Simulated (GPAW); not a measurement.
Runs of GPAW 26.7.0 on ZrN. The structure is cubic, space group Fm-3m (No. 225). Conventional cell: a = 4.600 Å, b = 4.600 Å, c = 4.600 Å, α = 90.00°, β = 90.00°, γ = 90.00°. Around Zr (site symmetry m-3m) lie 6 N at 2.30 Å. Around N (site symmetry m-3m) lie 6 Zr at 2.30 Å. 

| task | level | potentials or basis | spin | U | cell | k mesh | smearing | band path | band points | eigensolver | optimizer | fmax | gap on the mesh (eV) | pressure (GPa) |
| --- | --- | --- | --- | --- | --- | --- | --- | --- | --- | --- | --- | --- | --- | --- |
| single point | LDA | the program's PAW data sets (release 1.2.1) made for this functional, pw | off | - | as given | 10 × 10 × 10 | gaussian 0.02 eV | - | - | - | - | - | none | (a) |
| band structure | PBE+U | GPAW PAW data sets (gpaw-data 1.2.1), pw | off | Zr d U = 2 eV | as given | 8 × 8 × 8 | fermi-dirac 0.05 eV | GXWKGLUWLK,UX | 100 | - | - | - | - | 2.5 |
| relaxation of cell and atoms | BLYP+D3(BJ) | PAW data sets generated in the run's folder for this functional, pw | off | - | relaxed to -2 GPa | 10 × 10 × 10 | fermi-dirac 0.05 eV | - | - | davidson | BFGS | 0.05 eV/Å | none | -1.9 |
| band structure | SCAN | GPAW PAW data sets (gpaw-data 1.2.1), pw | SOC, no magnetisation | - | as given | 8 × 8 × 8 | fermi-dirac 0.05 eV | GXWKGLUWLK,UX | 80 | - | - | - | - | (b) |
| single point | PBE | GPAW PAW data sets (gpaw-data 1.2.1), pw | off | - | as given | 10 × 10 × 10 | gaussian 0.03 eV | - | - | - | - | - | none | -2.8 |
| relaxation of cell and atoms | revPBE+D4 | the program's PAW data sets (release 1.2.1) made for this functional, pw | off | - | relaxed | 10 × 10 × 10 | fermi-dirac 0.05 eV | - | - | - | BFGS | 0.01 eV/Å | none | 0.0 |
| single point | RPBE | the program's PAW data sets (release 1.2.1) made for this functional, pw | off | - | as given | 10 × 10 × 10 | gaussian 0.05 eV | - | - | - | - | - | none | 1.4 |

Alike in all rows: cutoff (eV) 800.

Fill in the values left out.

(a) -15.1; (b) -4.5.

Caveats: the real-space grid changes only in steps as the cell moves (some runs); pairwise dispersion overbinds metals, which lowers pressure and volume (some runs); so large a pressure means that the cell lies far from this level's equilibrium, or that cutoff or potentials fall short (some runs); U without spin polarisation on a metal has little footing (some runs); spin-orbit coupling was added after a scalar SCF, so levels and gaps hold it while energy, forces, pressure and moments don't (some runs); this program's spin-orbit splittings come out too wide for heavy elements (some runs); the PAW data sets were made with another functional, which shifts forces and pressure a little (some runs).

A k mesh can miss the band edges, and rows without SOC leave out spin-orbit coupling on Zr.

A gap of «none» marks a metal or a gap under the smearing width.

Wall times with 2 atoms in the input: LDA single point, 20 s; PBE single point, 21 s; RPBE single point, 21 s; PBE+U band structure, 37 s; BLYP+D3(BJ) cell relaxation, 55 s; SCAN band structure, 90 s; revPBE+D4 cell relaxation, 2.5 min. They ran on one thread of Arm Neoverse V2 or Intel Xeon Platinum 8488C (Sapphire Rapids). The times give a sense of scale, and aren't a controlled comparison. The hosts were shared, so the times are rough.
